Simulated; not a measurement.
# CoTe2 (Pnnm): from the first guess to the electronic structure

Aim: bring CoTe2 (Pnnm) to zero pressure, then compute its bands, density of states and charges.

Method: DFT PBE, scalar-relativistic, plane waves, PAW.

Spin polarisation is switched off on purpose; where the compound carries moments, volume, stiffness and gap are then not the real material's.

**Experimental background.**

“CoTe2: A quantum critical Dirac metal with strong spin fluctuations”, 2022, arxiv:2208.13334 reports, for a bulk crystal of CoTe2 at 293 K: lattice constant a 5.3176 ± 0.001 Å.

How close the calculation comes is told below.

### Step 1. Starting point

The structure is orthorhombic, space group Pnnm (No. 58). Conventional cell: a = 5.301 Å, b = 6.298 Å, c = 3.882 Å, α = 90.00°, β = 90.00°, γ = 90.00°. Co (site symmetry 2/m) has 6 Te at 2.55 to 2.60 Å as nearest neighbours. Te (site symmetry m) has 3 Co at 2.55 to 2.60 Å and 1 Te at 2.92 Å as nearest neighbours.

Structure file:

```xyz
6
Lattice="5.3010 0.0000 0.0000 0.0000 6.2980 0.0000 0.0000 0.0000 3.8820" Properties=species:S:1:pos:R:3 pbc="T T T"
Co    0.0000    0.0000    0.0000
Co    2.6505    3.1490    1.9410
Te    1.1662    2.2673    0.0000
Te    1.4843    5.4163    1.9410
Te    4.1348    4.0307    0.0000
Te    3.8167    0.8817    1.9410
```

### Step 2. Full relaxation

Input file input.yaml:

```yaml
crystal:
  lattice:
    - [5.301, 0.0, 0.0]
    - [0.0, 6.298, 0.0]
    - [0.0, 0.0, 3.882]
  atoms:
    - { symbol: Co, position: [0.0, 0.0, 0.0] }
    - { symbol: Co, position: [0.5, 0.5, 0.5] }
    - { symbol: Te, position: [0.22, 0.36, 0.0] }
    - { symbol: Te, position: [0.28, 0.86, 0.5] }
    - { symbol: Te, position: [0.78, 0.64, 0.0] }
    - { symbol: Te, position: [0.72, 0.14, 0.5] }
basis:
  ecutwfc: 420
  ecutrho_ratio: 4
kpoints:
  mp_grid: { grid: [6, 6, 8] }
hamiltonian:
  xc: pbe
scf:
  occupations: { method: gaussian, width: 0.05 }
output:
  forces: true
  stress: true
  eigenvalues: true
relax:
  f_tol: 0.01
  max_steps: 60
  cell: { stress_tol: 0.04 }
```

On the command line:

```sh
$ dft run input.yaml --threads 2 --pin off --max-ram 5120MiB --backend cpu --events-out ev --progress --plain --runs-dir out
```

What it wrote:

```text
Warning: RAYON_NUM_THREADS=2 ignored (pool sized by the plan → 2); use --threads N
Engine: dft, aarch64-unknown-linux-gnu
Pseudopotentials: kind: paw
Pseudopotential: Co, paw, valence charge 17, recommended cutoff 420 eV (normal), Co.paw
Pseudopotential: Te, paw, valence charge 16, recommended cutoff 420 eV (normal), Te.paw
Functional definition: PBE
  parameter kappa = 0.804
  parameter beta = 0.06672455060314922
  exchange = pbe_x(kappa = kappa, mu = beta*pi^2/3)
  correlation = pbe_c(beta = beta)
Crystal: 6 atoms, lattice volume = 129.603 Å³
Basis set: ecut = 420 eV, 2557 PW (Γ), exchange–correlation on 72×90×54 points (8 copies of the dense FFT grid, shifted against one another)
Bands: 59, of which v1, the nominal top of the filled ones, is band 49 counted from 1 (48 counted from 0)
Symmetry: 8 space group operations
Space group: Pnnm (ITA 58), of the structure as read, at distance tolerance 5.1e-5 Å
k-points: 80 of 288
Non-local potential: Co, projectors of the file, l = 0: 3, l = 1: 2, l = 2: 3, l = 3: 1
Non-local potential: Te, projectors of the file, l = 0: 2, l = 1: 2, l = 2: 2, l = 3: 2
PAW form: soft (Blöchl's): semilocal exchange-correlation on the pseudo side does not see the compensation charge
PAW one-centre angular grid: Co, 590 points (default); XC on 64 Gauss nodes
PAW one-centre angular grid: Te, 590 points (default); XC on 64 Gauss nodes
Initial density: superposition of atomic densities (neutral atoms: chi_scale 0, normalization atom), corrected by the library's trained network
Initial wavefunctions: pseudopotential atomic-orbital guess
Functional: x = pbe(κ = 0.804, μ = 0.2195149727645171), c = pbe(β = 0.06672455060314922)
SCF iter   1: F=—  HF=-38173.094608 eV  |F-HF|=—  |Δ(HF+E_count)|=         —  Δρ=7.47e-3  dr2=3.08e-2  ethr=1.77e-3  ⟨swp⟩=7.0  Hψ=17984  notcnv=0  defer=32
preconditioner: auto → Kerker (q_TF=auto, 2.604 Å⁻¹)  [metal: Δε(μ)=0.004 eV  Ē_g=7.844 eV  σ=0.050 eV  W_gap=0.04  n_scr=42 (ndim 8)  ℏωp=21.1 eV  f_vac=0.006  D(μ)=9.12/eV (n_scr^D=96)]
SCF iter   2: F=—  HF=-38173.090142 eV  |F-HF|=—  |Δ(HF+E_count)|=   4.47e-3  Δρ=2.55e-3  dr2=5.06e-3  ethr=3.14e-5  ⟨swp⟩=2.0  Hψ=7328  notcnv=0  defer=110
SCF iter   3: F=—  HF=-38173.090302 eV  |F-HF|=—  |Δ(HF+E_count)|=   1.61e-4  Δρ=7.88e-4  dr2=6.90e-4  ethr=5.16e-6  ⟨swp⟩=1.0  Hψ=4372  notcnv=0  defer=110
SCF iter   4: F=—  HF=-38173.090418 eV  |F-HF|=—  |Δ(HF+E_count)|=   1.16e-4  Δρ=1.71e-4  dr2=2.83e-5  ethr=7.04e-7  ⟨swp⟩=2.0  Hψ=5237  notcnv=0  defer=110
SCF iter   5: F=—  HF=-38173.090346 eV  |F-HF|=—  |Δ(HF+E_count)|=   7.20e-5  Δρ=7.25e-5  dr2=5.82e-6  ethr=2.88e-8  ⟨swp⟩=2.0  Hψ=5910  notcnv=0  defer=110
SCF iter   6: F=—  HF=-38173.090348 eV  |F-HF|=—  |Δ(HF+E_count)|=   1.79e-6  Δρ=2.04e-5  dr2=6.61e-7  ethr=5.94e-9  ⟨swp⟩=2.0  Hψ=5971  notcnv=0  defer=110
SCF iter   7: F=—  HF=-38173.090348 eV  |F-HF|=—  |Δ(HF+E_count)|=   1.52e-7  Δρ=1.26e-5  dr2=2.16e-7  ethr=1.02e-10  ⟨swp⟩=10.6  Hψ=20447  notcnv=0
SCF iter   8: F=-38173.090348 eV  HF=-38173.090348 eV  |F-HF|=9.08e-9  |Δ(HF+E_count)|=   2.71e-8  Δρ=3.57e-6  dr2=2.45e-8  ethr=1.02e-10  ⟨swp⟩=4.5  Hψ=15367  notcnv=0
SCF 1 converged in 8 iterations: F = -38173.090348 eV  dr2 = 2.45e-8
relax step   1: F+E_penalty+E_count = -38173.09034804 eV  Δ(F+E_penalty+E_count) = +0.000e0 eV  max|allowed force component| = 3.938e-1 eV/Å  Δτ_max = 0.0000 Å  P = +1.603 GPa  Ω = 129.603 Å³  (8 SCF iters, dr2 threshold 1.00e-7 eV, accepted)
Crystal: 6 atoms, lattice volume = 135.996 Å³
Basis set: ecut = 420 eV, 2663 PW (Γ), exchange–correlation on 72×90×54 points (8 copies of the dense FFT grid, shifted against one another)
Initial density: handed on by an earlier stage of this run
Initial wavefunctions: those handed on with the density
iter 1 solved again at ethr=9.88e-4 eV; its pass at ethr=3.10e-3 eV (dr2=9.68e-1 eV) is discarded
SCF iter   1: F=—  HF=-38173.051968 eV  |F-HF|=—  |Δ(HF+E_count)|=         —  Δρ=2.63e-2  dr2=9.71e-1  ethr=9.88e-4  ⟨swp⟩=1.6  Hψ=26049  notcnv=0
preconditioner: auto → LDOS  [metal: Δε(μ)=0.017 eV  Ē_g=7.626 eV  σ=0.050 eV  W_gap=0.19  n_scr=42 (ndim 8)  ℏωp=20.6 eV  f_vac=0.014  D(μ)=7.50/eV (n_scr^D=70)  β→1.0]
SCF iter   2: F=—  HF=-38172.974385 eV  |F-HF|=—  |Δ(HF+E_count)|=   7.76e-2  Δρ=8.32e-3  dr2=6.78e-2  ethr=9.88e-4  ⟨swp⟩=2.2  Hψ=5500  notcnv=0
SCF iter   3: F=—  HF=-38172.981935 eV  |F-HF|=—  |Δ(HF+E_count)|=   7.55e-3  Δρ=5.19e-3  dr2=2.18e-2  ethr=6.92e-5  ⟨swp⟩=2.0  Hψ=8834  notcnv=0  defer=169
SCF iter   4: F=—  HF=-38172.976846 eV  |F-HF|=—  |Δ(HF+E_count)|=   5.09e-3  Δρ=8.17e-4  dr2=6.25e-4  ethr=2.22e-5  ⟨swp⟩=2.0  Hψ=8449  notcnv=0  defer=187
SCF iter   5: F=—  HF=-38172.977041 eV  |F-HF|=—  |Δ(HF+E_count)|=   1.95e-4  Δρ=3.47e-4  dr2=1.32e-4  ethr=6.38e-7  ⟨swp⟩=2.0  Hψ=8321  notcnv=0  defer=187
SCF iter   6: F=—  HF=-38172.976897 eV  |F-HF|=—  |Δ(HF+E_count)|=   1.44e-4  Δρ=1.08e-4  dr2=1.27e-5  ethr=1.35e-7  ⟨swp⟩=2.1  Hψ=7046  notcnv=0  defer=187
SCF iter   7: F=—  HF=-38172.976897 eV  |F-HF|=—  |Δ(HF+E_count)|=   5.81e-7  Δρ=3.26e-5  dr2=8.83e-7  ethr=1.30e-8  ⟨swp⟩=2.0  Hψ=5056  notcnv=0  defer=187
SCF iter   8: F=-38172.976897 eV  HF=-38172.976897 eV  |F-HF|=2.40e-8  |Δ(HF+E_count)|=   2.13e-8  Δρ=5.72e-6  dr2=3.50e-8  ethr=6.12e-10  ⟨swp⟩=9.0  Hψ=22094  notcnv=0
SCF 2 converged in 8 iterations: F = -38172.976897 eV  dr2 = 3.50e-8
relax step   2: F+E_penalty+E_count = -38172.97689738 eV  Δ(F+E_penalty+E_count) = +1.135e-1 eV  max|allowed force component| = 5.211e-1 eV/Å  Δτ_max = 0.1378 Å  P = -1.844 GPa  Ω = 135.996 Å³  energy of the carried Pulay correction = -2.011e-3 eV  (8 SCF iters, dr2 threshold 6.00e-7 eV, rejected (line search))
Crystal: 6 atoms, lattice volume = 132.420 Å³
Basis set: ecut = 420 eV, 2585 PW (Γ), exchange–correlation on 72×90×54 points (8 copies of the dense FFT grid, shifted against one another)
iter 1 solved again at ethr=2.68e-4 eV; its pass at ethr=3.10e-3 eV (dr2=2.63e-1 eV) is discarded
SCF iter   1: F=—  HF=-38173.161429 eV  |F-HF|=—  |Δ(HF+E_count)|=         —  Δρ=1.37e-2  dr2=2.59e-1  ethr=2.68e-4  ⟨swp⟩=2.0  Hψ=21677  notcnv=0
preconditioner: auto → Kerker (q_TF=auto, 2.595 Å⁻¹)  [metal: Δε(μ)=0.004 eV  Ē_g=7.773 eV  σ=0.050 eV  W_gap=0.05  n_scr=42 (ndim 8)  ℏωp=20.9 eV  f_vac=0.006  D(μ)=7.78/eV (n_scr^D=74)]
SCF iter   2: F=—  HF=-38173.144983 eV  |F-HF|=—  |Δ(HF+E_count)|=   1.64e-2  Δρ=6.15e-3  dr2=7.02e-2  ethr=2.64e-4  ⟨swp⟩=2.0  Hψ=5292  notcnv=0
SCF iter   3: F=—  HF=-38173.137121 eV  |F-HF|=—  |Δ(HF+E_count)|=   7.86e-3  Δρ=1.18e-3  dr2=3.99e-3  ethr=7.16e-5  ⟨swp⟩=1.1  Hψ=4726  notcnv=0
SCF iter   4: F=—  HF=-38173.136931 eV  |F-HF|=—  |Δ(HF+E_count)|=   1.90e-4  Δρ=6.93e-4  dr2=4.92e-4  ethr=4.08e-6  ⟨swp⟩=2.0  Hψ=6044  notcnv=0
SCF iter   5: F=—  HF=-38173.136935 eV  |F-HF|=—  |Δ(HF+E_count)|=   3.52e-6  Δρ=2.40e-4  dr2=7.31e-5  ethr=5.02e-7  ⟨swp⟩=1.8  Hψ=4988  notcnv=0
SCF iter   6: F=—  HF=-38173.136883 eV  |F-HF|=—  |Δ(HF+E_count)|=   5.19e-5  Δρ=8.35e-5  dr2=1.19e-5  ethr=7.46e-8  ⟨swp⟩=2.2  Hψ=7136  notcnv=0
SCF iter   7: F=—  HF=-38173.136882 eV  |F-HF|=—  |Δ(HF+E_count)|=   5.53e-7  Δρ=5.01e-5  dr2=2.27e-6  ethr=1.22e-8  ⟨swp⟩=2.0  Hψ=6192  notcnv=0
SCF iter   8: F=—  HF=-38173.136884 eV  |F-HF|=—  |Δ(HF+E_count)|=   1.10e-6  Δρ=1.46e-5  dr2=3.77e-7  ethr=2.31e-9  ⟨swp⟩=1.7  Hψ=5068  notcnv=0
SCF iter   9: F=—  HF=-38173.136884 eV  |F-HF|=—  |Δ(HF+E_count)|=   6.43e-8  Δρ=6.08e-6  dr2=3.97e-8  ethr=3.85e-10  ⟨swp⟩=2.0  Hψ=6253  notcnv=0
SCF iter  10: F=—  HF=-38173.136884 eV  |F-HF|=—  |Δ(HF+E_count)|=   5.02e-9  Δρ=2.94e-6  dr2=1.02e-8  ethr=4.05e-11  ⟨swp⟩=2.4  Hψ=7413  notcnv=0
SCF iter  11: F=—  HF=-38173.136884 eV  |F-HF|=—  |Δ(HF+E_count)|=   1.03e-9  Δρ=5.03e-7  dr2=2.66e-10  ethr=1.04e-11  ⟨swp⟩=1.8  Hψ=4937  notcnv=0
SCF iter  12: F=—  HF=-38173.136884 eV  |F-HF|=—  |Δ(HF+E_count)|=  2.18e-11  Δρ=2.93e-7  dr2=7.52e-11  ethr=1.00e-12  ⟨swp⟩=5.1  Hψ=18319  notcnv=0
SCF iter  13: F=-38173.136884 eV  HF=-38173.136884 eV  |F-HF|=2.91e-11  |Δ(HF+E_count)|=  7.28e-12  Δρ=1.67e-7  dr2=3.08e-11  ethr=1.00e-12  ⟨swp⟩=4.1  Hψ=15751  notcnv=0
SCF 3 converged in 13 iterations: F = -38173.136884 eV  dr2 = 3.08e-11
relax step   3: F+E_penalty+E_count = -38173.13688364 eV  Δ(F+E_penalty+E_count) = -4.654e-2 eV  max|allowed force component| = 1.042e-1 eV/Å  Δτ_max = 0.0536 Å  P = -0.256 GPa  Ω = 132.420 Å³  energy of the carried Pulay correction = -8.980e-4 eV  (13 SCF iters, accepted)
[... 11 lines left out ...]
relax step   4: F+E_penalty+E_count = -38173.14031635 eV  Δ(F+E_penalty+E_count) = -3.433e-3 eV  max|allowed force component| = 3.446e-2 eV/Å  Δτ_max = 0.0106 Å  P = +0.015 GPa  Ω = 132.030 Å³  energy of the carried Pulay correction = -7.746e-4 eV  (6 SCF iters, dr2 threshold 6.00e-7 eV, accepted)
[... 11 lines left out ...]
relax step   5: F+E_penalty+E_count = -38173.14080190 eV  Δ(F+E_penalty+E_count) = -4.855e-4 eV  max|allowed force component| = 7.853e-3 eV/Å  Δτ_max = 0.0045 Å  P = -0.069 GPa  Ω = 132.173 Å³  energy of the carried Pulay correction = -8.201e-4 eV  (6 SCF iters, dr2 threshold 1.45e-7 eV, accepted)
[... 11 lines left out ...]
relax step   6: F+E_penalty+E_count = -38173.14088594 eV  Δ(F+E_penalty+E_count) = -8.404e-5 eV  max|allowed force component| = 1.332e-3 eV/Å  Δτ_max = 0.0008 Å  P = +0.015 GPa  Ω = 132.054 Å³  energy of the carried Pulay correction = -7.824e-4 eV  (6 SCF iters, dr2 threshold 3.81e-8 eV, accepted)
Initial wavefunctions: pseudopotential atomic-orbital guess (no wavefunctions were taken with the density)
iter 1 solved again at ethr=1.19e-7 eV; its pass at ethr=3.10e-3 eV (dr2=1.16e-4 eV) is discarded
SCF iter   1: F=—  HF=-38173.140352 eV  |F-HF|=—  |Δ(HF+E_count)|=         —  Δρ=3.64e-4  dr2=4.11e-6  ethr=1.19e-7  ⟨swp⟩=4.1  Hψ=30629  notcnv=0
SCF iter   2: F=—  HF=-38173.141320 eV  |F-HF|=—  |Δ(HF+E_count)|=   9.68e-4  Δρ=1.87e-4  dr2=1.44e-6  ethr=4.20e-9  ⟨swp⟩=2.4  Hψ=6948  notcnv=0
SCF iter   3: F=—  HF=-38173.141692 eV  |F-HF|=—  |Δ(HF+E_count)|=   3.72e-4  Δρ=6.80e-6  dr2=1.85e-8  ethr=1.47e-9  ⟨swp⟩=1.6  Hψ=4949  notcnv=0
SCF iter   4: F=—  HF=-38173.141692 eV  |F-HF|=—  |Δ(HF+E_count)|=   8.37e-8  Δρ=2.38e-6  dr2=1.89e-9  ethr=1.89e-11  ⟨swp⟩=2.1  Hψ=7158  notcnv=0
SCF iter   5: F=—  HF=-38173.141692 eV  |F-HF|=—  |Δ(HF+E_count)|=   2.29e-8  Δρ=1.41e-6  dr2=1.63e-9  ethr=1.92e-12  ⟨swp⟩=2.0  Hψ=8651  notcnv=0
SCF iter   6: F=—  HF=-38173.141692 eV  |F-HF|=—  |Δ(HF+E_count)|=   5.75e-9  Δρ=2.70e-7  dr2=6.97e-11  ethr=1.66e-12  ⟨swp⟩=1.0  Hψ=4720  notcnv=0
SCF iter   7: F=-38173.141692 eV  HF=-38173.141692 eV  |F-HF|=0.00e0  |Δ(HF+E_count)|=  1.46e-11  Δρ=6.91e-8  dr2=5.98e-12  ethr=1.00e-12  ⟨swp⟩=4.5  Hψ=14873  notcnv=0
SCF 7 converged in 7 iterations: F = -38173.141692 eV  dr2 = 5.98e-12
relax step   7: F+E_penalty+E_count = -38173.14169248 eV  Δ(F+E_penalty+E_count) = -8.065e-4 eV  max|allowed force component| = 1.290e-3 eV/Å  Δτ_max = 0.0000 Å  P = +0.019 GPa  Ω = 132.054 Å³  stress off target by 3.09e-2 GPa  SCF on the basis re-selected at this cell (its energy is not comparable with the rows above)  (7 SCF iters)
basis re-selected at this cell: Δ(F+E_penalty+E_count) = -8.065e-4 eV, ΔP = +0.004 GPa vs the last step (what re-selecting the basis moved, of the pressure what is left beyond the Pulay correction that the steps carried, after the strain that the cell walked since its last selection, with what the two solves' SCF thresholds leave and, on support functions, any second-order correction that the steps lacked; it is no measure of the basis error at this ecutwfc). This SCF's stress stands 3.09e-2 GPa from its target on what of the cell is left free (relax.cell.stress_tol is 4.00e-2 GPa) and its largest allowed force component is 1.29e-3 eV/Å (relax.f_tol is 1.00e-2 eV/Å): within both
SCF converged after 7 iterations
Free energy (F): -38173.141692 eV
Harris-Foulkes:  -38173.141692 eV  (|F-HF|=0.00e0)
Internal energy: -38173.131762 eV  (E = F + TS)
E sigma→0 (E₀):  -38173.136727 eV
Entropy (-TS):   -0.009931 eV (-1.655 meV/atom)
Fermi energy:    13.212594 eV
--- Per-component energies (eV) ---
  E_band       = -1479.715534
  E_kinetic    = 1633.709597
  E_local      = -11776.706876  (includes V_loc(G=0)·N_el)
  E_nonlocal   = -322.138970
  E_hartree    = 6161.958304
  E_xc         = -815.744369
  E_vxc        = -828.032787  (∫ρ·V_xc dr)
  E_paw        = -21687.462608  (= ΣΔE_a)
  E_vpaw       = -2510.462246  (= ΣTr[D̂ρ^β])
  E_aug_tail   = -0.000634  (compensation charges beyond the density's cutoff)
  E_ewald      = -11366.746206
  E_smearing   = -0.009931  (= −TS)
  E_closure    = 0.000000  (closes the sum)
  Σ components = -38173.141692   (vs F -38173.141692, Δ=0.00e0)
--- Forces (eV/Å), atoms counted from 1 ---
  atom   1  Co    -0.00000000    -0.00000000    -0.00000000
  atom   2  Co     0.00000000     0.00000000     0.00000000
  atom   3  Te    -0.00128955    -0.00001745     0.00000000
  atom   4  Te     0.00128955    -0.00001745    -0.00000000
  atom   5  Te     0.00128955     0.00001745    -0.00000000
  atom   6  Te    -0.00128955     0.00001745     0.00000000
  max |Σ_I F_I| component: 5.52e-30 eV/Å
--- Stress (GPa, compression-positive) ---
        0.016662      -0.000000      -0.000000
       -0.000000       0.009242      -0.000000
       -0.000000      -0.000000       0.030873
  P = ⅓ Tr σ = 0.0189 GPa (0.189 kbar)
--- Band table (eV; the first three rows and the last of 80) ---
  k-point 0: bands = ["-81.6021", "-81.6021", "-45.0255", "-45.0255", "-44.8950", "-44.8949", "-44.8473", "-44.8473", "-24.4792", "-24.4772", "-24.4404", "-24.4332", "-24.4279", "-24.4220", "-24.4219", "-24.4215", "-24.4143", "-24.4084", "-24.4020", "-24.3959", "-24.3556", "-24.3531", "-24.3504", "-24.3498", "-24.3428", "-24.3427", "-24.3425", "-24.3405", "-1.0527", "1.3917", "1.8339", "2.3472", "6.3565", "7.6829", "8.8502", "8.9043", "9.7411", "10.0440", "10.1095", "10.2003", "10.4079", "11.4067", "11.5864", "11.6318", "11.6898", "11.8475", "12.0598", "12.7062", "12.8984", "14.1858", "14.8783", "15.0922", "15.2476", "15.5789", "16.3270", "17.3142", "18.2605", "18.3783", "18.5048"]
  k-point 1: bands = ["-81.6021", "-81.6021", "-45.0255", "-45.0255", "-44.8951", "-44.8950", "-44.8473", "-44.8473", "-24.4789", "-24.4771", "-24.4402", "-24.4335", "-24.4279", "-24.4222", "-24.4218", "-24.4210", "-24.4147", "-24.4091", "-24.4015", "-24.3960", "-24.3547", "-24.3531", "-24.3502", "-24.3493", "-24.3433", "-24.3432", "-24.3420", "-24.3400", "-0.9335", "1.3892", "1.9026", "2.3856", "6.4856", "7.6717", "8.7911", "8.9427", "9.2283", "9.8791", "10.1993", "10.3113", "10.3332", "11.2682", "11.4493", "11.5736", "11.5897", "11.6713", "12.1556", "12.5587", "12.9913", "13.6851", "14.3728", "14.9731", "14.9819", "15.5367", "17.0063", "17.1209", "17.8288", "19.4291", "19.5972"]
  k-point 2: bands = ["-81.6021", "-81.6020", "-45.0255", "-45.0255", "-44.8953", "-44.8952", "-44.8473", "-44.8473", "-24.4784", "-24.4771", "-24.4395", "-24.4344", "-24.4276", "-24.4230", "-24.4212", "-24.4195", "-24.4159", "-24.4108", "-24.4004", "-24.3963", "-24.3528", "-24.3525", "-24.3494", "-24.3483", "-24.3452", "-24.3442", "-24.3402", "-24.3386", "-0.5895", "1.3186", "2.0869", "2.4748", "6.8281", "7.4993", "8.6602", "8.8661", "8.9859", "9.5382", "9.6344", "10.1768", "10.5498", "10.5734", "11.2751", "11.3821", "11.6251", "11.6947", "12.2018", "12.2732", "13.1686", "13.3241", "13.3344", "14.4410", "14.6129", "15.1950", "16.2741", "18.5284", "18.7344", "18.8726", "19.4755"]
  k-point 79: bands = ["-81.6021", "-81.6021", "-45.0255", "-45.0255", "-44.8956", "-44.8956", "-44.8473", "-44.8473", "-24.4768", "-24.4768", "-24.4426", "-24.4426", "-24.4198", "-24.4198", "-24.4190", "-24.4190", "-24.4156", "-24.4156", "-24.3995", "-24.3995", "-24.3522", "-24.3522", "-24.3461", "-24.3461", "-24.3440", "-24.3440", "-24.3393", "-24.3393", "1.2099", "1.2099", "1.7052", "1.7052", "6.6485", "6.6485", "7.0806", "7.0806", "9.9612", "9.9612", "10.4154", "10.4154", "11.1285", "11.1285", "11.3642", "11.3642", "11.8768", "11.8768", "12.0023", "12.0023", "13.5924", "13.5924", "13.9094", "13.9094", "14.2265", "14.2265", "17.5323", "17.5323", "18.0893", "18.0893", "19.2687"]
--- Relaxed structure (6 steps of the walk, 5 accepted, 1 SCFs on fresh bases) ---
  F+E_penalty+E_count = -38173.14169248 eV   max|allowed force component| = 1.290e-3 eV/Å   (the final SCF, on the basis selected at the relaxed cell)
  cell:  # Å, volume = 132.0541 Å³
    - [5.349874368001427, -1.2419815020007593e-33, 1.6643586132747598e-33]
    - [-1.4754975785410826e-33, 6.293340555698671, 4.793666396348058e-34]
    - [1.2188342080235083e-33, 2.954749595208505e-34, 3.9221753081321546]
  atoms:
    - { symbol: Co, position: [2.1816304797545247e-19, 2.2953364506944282e-20, -1.8546030753437107e-68] }
    - { symbol: Co, position: [0.5, 0.5, 0.5] }
    - { symbol: Te, position: [0.2289858180480289, 0.3617734544836171, -2.1382117680737565e-50] }
    - { symbol: Te, position: [0.27101418195197113, 0.8617734544836172, 0.5] }
    - { symbol: Te, position: [0.7710141819519712, 0.6382265455163829, -8.552847072295026e-50] }
    - { symbol: Te, position: [0.7289858180480289, 0.13822654551638297, 0.5] }
```

Run time: 3.1 min. Hardware: 2 threads of Arm Neoverse V1, shared host; peak memory 0.72 GiB.

How the relaxation went:

```tsv
step	energy from step 1 (meV/atom)	largest force component (eV/Å)	pressure (GPa)	volume (Å³/atom)
1	0.0	0.394	1.60	21.601
2	18.9	0.521	-1.84	22.666
3	-7.8	0.104	-0.26	22.070
4	-8.3	0.034	0.01	22.005
5	-8.4	0.008	-0.07	22.029
6	-8.4	0.001	0.01	22.009
7	-8.6	0.001	0.02	22.009
```

Step 1 is the start. Step 2 was tried and not accepted. Step 7 repeats the geometry before it on a plane-wave basis chosen anew for the final cell, which shifts the energy by -0.1 meV/atom.

Result: volume 22.009 Å³/atom, pressure 0.02 GPa, no gap.

### Step 3. The cell, before and after

The cell before and after:

| cell as typed | before | after | change |
| --- | --- | --- | --- |
| a (Å) | 5.301 | 5.350 | +0.9 % |
| b (Å) | 6.298 | 6.293 | -0.1 % |
| c (Å) | 3.882 | 3.922 | +1.0 % |
| volume (Å³/atom) | 21.601 | 22.009 | +1.9 % |
| shortest distance (Å) | 2.550 | 2.585 | +1.4 % |
| space group | Pnnm | Pnnm | same |

[end of part 1 of 2]
